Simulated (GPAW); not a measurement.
Input of a GPAW 26.7.0 run:

run.py

```python
from ase.io import read
from gpaw import PW
from gpaw.dft import DFT

atoms = read('CeO.xyz')
atoms.set_initial_magnetic_moments([1.0, 0.0])

dft = DFT(atoms,
          mode=PW(800),
          xc='PBE',
          kpts={'size': (9, 9, 9), 'gamma': True},
          occupations={'name': 'fermi-dirac', 'width': 0.05},
          nbands=22,
          convergence={'density': 1e-05, 'energy': 1e-05},
          maxiter=150,
          txt='gpaw.txt')
print(f'Energy: {dft.calculate_energy():.6f} eV')
print('Forces (eV/A):')
print(dft.calculate_forces().round(4))
print('Stress (eV/A^3):', dft.calculate_stress().round(6))
print('Moments:', dft.magmoms()[1].round(3))
dft.write_gpw_file('gs.gpw')
```

The input CeO.xyz:

```xyz
2
Lattice="0.0000000000 2.4831414422 2.4831414422 2.4831414422 0.0000000000 2.4831414422 2.4831414422 2.4831414422 0.0000000000" Properties=species:S:1:pos:R:3 pbc="T T T"
Ce     0.0000000000      0.0000000000      0.0000000000
O      2.4831414422      2.4831414422      2.4831414422
```

Potentials or basis: GPAW PAW data sets (gpaw-data 1.2.1), pw.

The run is started by

```sh
$ OMP_NUM_THREADS=1 python run.py
```

(1) Estimate the band gap on the k mesh.

(2) What does it give for the net moment?

## Answers

(1) none (metal or under the smearing width).

(2) 0.00 μB per cell.

Caveat: one-centre terms of the f shell are cut off; the magnetic or orbital state may not be the lowest; spin-orbit coupling is left out, which moves the levels of the heavy elements; without U or exact exchange the f levels are misplaced, which can close gaps and shift moments and volumes.

Run time: the PBE single point behind this (2 atoms in its input) took 85 s of wall time on one thread of Arm Neoverse V1. The host was shared with other jobs, which can slow a run.
